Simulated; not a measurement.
KLiBeF₄: Quadrupolar parameters

The cell is a computed structure from the Materials Project (it need not be an observed phase).

```
K Li Be F
1.0
     5.01477    0.00000    0.00000
    -2.50739    4.34292    0.00000
     0.00000    0.00000    8.57053
K Li Be F
2 2 2 8
Cartesian
  0.0000 0.0000 8.5539
  0.0000 0.0000 4.2686
  0.0000 2.8953 6.8794
  2.5074 1.4476 2.5941
  2.5074 1.4476 5.9624
  0.0000 2.8953 1.6772
  3.2398 0.1690 6.4423
  -0.7411 1.6217 2.1570
  2.5074 1.4476 4.4099
  0.0000 2.8953 0.1246
  3.2485 2.7212 6.4423
  -0.7324 4.1739 2.1570
  1.4735 2.8902 2.1570
  1.0339 1.4527 6.4423
```

Atom numbers follow the list; atoms alike are taken as one site, whose name carries the number of the first.

The numbers come from a DFT calculation (PBE, plane waves and PAW, scalar-relativistic, 420 eV cutoff, Γ-centred 5×5×3 k-points, Fermi–Dirac smearing 0.02 eV).

C_Q = eQV_zz/h, which is 24.18 MHz for Q = 1 b and V_zz = 10²¹ V/m²; η = (V_xx − V_yy)/V_zz. Directions are in the Cartesian axes of the cell vectors above, for the atom listed; none is given where the gradient is under 0.02 or η is above 0.95.

```
site  first atom                                                          first shell  V_zz (10²¹ V/m²)     η  direction of V_zz (x, y, z)
   K           1                                                   9 F at 2.76–2.90 Å             -1.80  0.00               0.00 0.00 1.00
  Li           3                                                   4 F at 1.82–1.83 Å             0.057  0.00               0.00 0.00 1.00
  Be           5                                                        4 F at 1.55 Å             0.046  0.00               0.00 0.00 1.00
  F7           7  1 Be at 1.55 Å, 1 Li at 1.83 Å, angle 128°; also 2 K at 2.76–2.81 Å              5.50  0.09             -0.38 0.88 -0.29
  F9           9       1 Be at 1.55 Å, 1 Li at 1.82 Å, angle 180°; also 3 K at 2.90 Å              5.76  0.00               0.00 0.00 1.00
```

An axis of threefold or higher order runs through K, Li, Be and F9, so V_zz lies along it and η is zero. At F7 V_zz points along the shorter of its two bonds, to Be (within 6°).

With these PAW files V_zz is typically within 2 to 3 % of all-electron values, but misses above 10 % occur on Li.

Time and hardware: the run behind this (14 atoms in its input) took 23 s (wall time) on one thread of Arm Neoverse N1. Command: `dft run input.yaml --threads 1 --pin off --max-ram 2560MiB --backend cpu --events-out ev --progress --plain --runs-dir out`. The host was shared with other jobs. The program was a development build.
